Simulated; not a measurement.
A plane-wave DFT run (scalar-relativistic PAW potentials unless the input names others): input and command.

```yaml
crystal:
  lattice:
    - [3.2042501547, 0.0, 0.0]
    - [0.0, 3.2042501547, 0.0]
    - [0.0, 0.0, 3.2042501547]
  atoms:
    - { symbol: In, position: [0.5, 0.5, 0.5] }
    - { symbol: Rh, position: [0.0, 0.0, 0.0] }
basis:
  ecutwfc: "22.0 Ry"
kpoints:
  mp_grid: { grid: [14, 14, 14] }
hamiltonian:
  xc: r2scan
  hubbard: { sites: [{ species: Rh, l: d, u_eff: 6.0 }], double_counting: amf }
scf:
  occupations: { method: gaussian, width: 0.1 }
output:
  forces: true
  eigenvalues: true
  stress: true
```

```bash
dft run input.yaml --threads 1 --pin off --max-ram 2560MiB --backend cpu --events-out ev --progress --plain --runs-dir out
```

Abridged log:
```
Warning: basis.ecutwfc = 299.32524870 eV is below the records' recommended 500 eV, and the density's cutoff is lower with it unless basis.ecutrho_ratio is high enough to keep the records' density cutoff: compare with a run at a higher cutoff
Basis set: ecut = 299.32524870 eV, 389 PW (Γ), exchange–correlation on 80×80×80 points (64 copies of the dense FFT grid, shifted against one another)
Bands: 19, of which v1, the nominal top of the filled ones, is band 15 counted from 1 (14 counted from 0)
Symmetry: 48 space group operations
k-points: 120 of 2744
SCF iter   1: F=—  HF=-12028.441363 eV  |F-HF|=—  |Δ(HF+E_count)|=         —  Δρ=9.88e-2  dr2=3.46e0  dr2_τ=1.27e-1  ethr=3.10e-3  ⟨swp⟩=4.2  Hψ=9021  notcnv=0
SCF iter   2: F=—  HF=-12027.798550 eV  |F-HF|=—  |Δ(HF+E_count)|=   6.43e-1  Δρ=2.08e-2  dr2=5.99e-2  dr2_τ=6.58e-2  ethr=3.10e-3  ⟨swp⟩=2.0  Hψ=5385  notcnv=0  defer=4
SCF iter   3: F=—  HF=-12027.882651 eV  |F-HF|=—  |Δ(HF+E_count)|=   8.41e-2  Δρ=1.21e-2  dr2=1.65e-2  dr2_τ=7.13e-4  ethr=2.00e-4  ⟨swp⟩=2.0  Hψ=5079  notcnv=0  defer=6
SCF iter   4: F=—  HF=-12027.908313 eV  |F-HF|=—  |Δ(HF+E_count)|=   2.57e-2  Δρ=3.33e-3  dr2=2.26e-3  dr2_τ=1.03e-4  ethr=5.50e-5  ⟨swp⟩=2.0  Hψ=4509  notcnv=0  defer=6
SCF iter   5: F=—  HF=-12027.910045 eV  |F-HF|=—  |Δ(HF+E_count)|=   1.73e-3  Δρ=1.75e-3  dr2=6.08e-4  dr2_τ=2.58e-5  ethr=7.53e-6  ⟨swp⟩=2.2  Hψ=3959  notcnv=0  defer=6
SCF iter   6: F=—  HF=-12027.910258 eV  |F-HF|=—  |Δ(HF+E_count)|=   2.13e-4  Δρ=8.46e-4  dr2=2.24e-4  dr2_τ=7.73e-6  ethr=2.03e-6  ⟨swp⟩=2.2  Hψ=3447  notcnv=0  defer=6
SCF iter   7: F=—  HF=-12027.910250 eV  |F-HF|=—  |Δ(HF+E_count)|=   8.21e-6  Δρ=1.77e-4  dr2=1.24e-5  dr2_τ=2.31e-7  ethr=7.46e-7  ⟨swp⟩=2.0  Hψ=2804  notcnv=0  defer=6
SCF iter   8: F=—  HF=-12027.910249 eV  |F-HF|=—  |Δ(HF+E_count)|=   5.03e-7  Δρ=2.03e-5  dr2=1.69e-7  dr2_τ=1.56e-8  ethr=4.12e-8  ⟨swp⟩=2.0  Hψ=2836  notcnv=0  defer=6
SCF iter   9: F=-12027.910249 eV  HF=-12027.910249 eV  |F-HF|=7.45e-9  |Δ(HF+E_count)|=   1.49e-8  Δρ=4.44e-6  dr2=9.29e-9  dr2_τ=2.80e-10  ethr=3.33e-10  ⟨swp⟩=4.4  Hψ=7272  notcnv=0
SCF 1 converged in 9 iterations: F = -12027.910249 eV  dr2 = 9.29e-9
SCF converged after 9 iterations
Free energy (F): -12027.910249 eV
Harris-Foulkes:  -12027.910249 eV  (|F-HF|=7.45e-9)
Internal energy: -12027.905175 eV  (E = F + TS)
E sigma→0 (E₀):  -12027.907712 eV
Entropy (-TS):   -0.005074 eV (-2.537 meV/atom)
Fermi energy:    18.167089 eV
DFT+U double counting: amf (around mean field; hamiltonian.hubbard.double_counting)
--- Forces (eV/Å), atoms counted from 1 ---
  atom   1  In     0.00000000     0.00000000     0.00000000
  atom   2  Rh     0.00000000     0.00000000     0.00000000
--- Stress (GPa, compression-positive) ---
        0.382644       0.000000       0.000000
        0.000000       0.382644       0.000000
        0.000000       0.000000       0.382644
  P = ⅓ Tr σ = 0.3826 GPa (3.826 kbar)
Occupation matrices written to <dir>
```

Apart from outputs and empty bands, the input differs from a reference run on usual settings in basis.ecutwfc: 500 → "22.0 Ry"; hamiltonian.hubbard: not typed → {"sites": [{"species": "Rh", "l": "d", "u_eff": 6.0}], "double_counting": "amf"}. The reference, at the same geometry, gave pressure -0.03 GPa, largest force 0.000 eV/Å, no gap on the mesh. This run converged in 9 SCF iterations with an energy at zero smearing 109 meV/atom above the reference's (the Hamiltonian itself differs), pressure 0.38 GPa, largest force 0.000 eV/Å, no gap on the mesh. Its cutoff is looser than usual. The Hamiltonian differs as well, so the change in the result can't be put down to that alone.

Time: 21 s on 1 thread of Intel(R) Xeon(R) Processor @ 2.50GHz (Skylake/Cascade Lake), on a shared host, peak memory 0.41 GiB.